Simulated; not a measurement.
The cell is TaAlO₄ (Cmmm) from a database structure; cell and atoms were relaxed with r2SCAN. It is orthorhombic, Cmmm (No. 65); conventional cell a = 6.380 Å, b = 6.496 Å, c = 2.987 Å, 10.32 Å³ an atom. Ta is surrounded by 6 O at 1.97–1.99 Å; Al is surrounded by 6 O at 1.93–1.94 Å; O is surrounded by 2 Al at 1.93 Å and 1 Ta at 1.97 Å; O is surrounded by 1 Al at 1.94 Å and 2 Ta at 1.99 Å.

4 runs of a PAW code on this cell differ in the functional (and in the settings that go with it). Levels are in eV from each run's valence top; v1 is the last filled band, c1 the first empty one.

Run A, mean stress -1.0 GPa (compression positive):

| point | v5 | v3 | v1 | c1 | c2 | c3 |
| --- | --- | --- | --- | --- | --- | --- |
| Γ | -2.16 | -0.53 | 0.00 | 4.26 | 6.71 | 7.51 |
| Y | -2.30 | -1.46 | -1.04 | 4.63 | 6.79 | 7.88 |
| C₀ | -2.29 | -1.47 | -1.04 | 4.63 | 6.79 | 7.88 |

Run B, mean stress -1.1 GPa (compression positive):

| point | v5 | v3 | v1 | c1 | c2 | c3 |
| --- | --- | --- | --- | --- | --- | --- |
| Γ | -2.16 | -0.54 | 0.00 | 3.49 | 5.92 | 6.72 |
| Y | -2.30 | -1.46 | -1.04 | 3.86 | 6.00 | 7.09 |
| C₀ | -2.29 | -1.47 | -1.05 | 3.86 | 6.00 | 7.09 |

Run C, mean stress 0.0 GPa (compression positive):

| point | v5 | v3 | v1 | c1 | c2 | c3 |
| --- | --- | --- | --- | --- | --- | --- |
| Γ | -2.15 | -0.55 | 0.00 | 2.41 | 4.71 | 5.45 |
| Y | -2.28 | -1.44 | -1.01 | 2.74 | 4.79 | 5.81 |
| C₀ | -2.27 | -1.44 | -1.01 | 2.74 | 4.79 | 5.81 |

Run D, mean stress +6.6 GPa (compression positive):

| point | v5 | v3 | v1 | c1 | c2 | c3 |
| --- | --- | --- | --- | --- | --- | --- |
| Γ | -2.12 | -0.53 | 0.00 | 1.97 | 4.30 | 5.04 |
| Y | -2.25 | -1.40 | -0.98 | 2.30 | 4.37 | 5.40 |
| C₀ | -2.24 | -1.41 | -0.98 | 2.30 | 4.37 | 5.40 |

Question: Match the runs to PBE, r2SCAN, HSE06, PBE0.

Answer: A is PBE0, B is HSE06, C is r2SCAN, D is PBE. In order of the gap: PBE 1.97, r2SCAN 2.41, HSE06 3.49, PBE0 4.26 eV. The stress vanishes for r2SCAN, which relaxed the cell.

Spin-unpolarised throughout; all numbers are computed.

No spin-orbit coupling is included; it can move band edges with weight on the heavy atoms by tenths of an eV.

The stress of a hybrid is loosely converged in these runs.

The meshes of the hybrids are coarse, so their gaps aren't converged to the digits shown.

Wall times with 6 atoms in the input: PBE band structure, 4.1 s; r2SCAN single point, 6.7 s; PBE relaxation, 18 s; r2SCAN relaxation, 30 s; HSE06 single point, 1.8 min; PBE0 single point, 2.3 min. They ran on 4 threads of AMD EPYC (Zen 3). Launch command: `dft run input.yaml --threads 4 --pin off --max-ram 6451MiB --backend cpu --events-out ev --progress --plain --runs-dir out`. The times give a sense of scale, and aren't a controlled comparison. The hosts were shared, and the program was a development build.
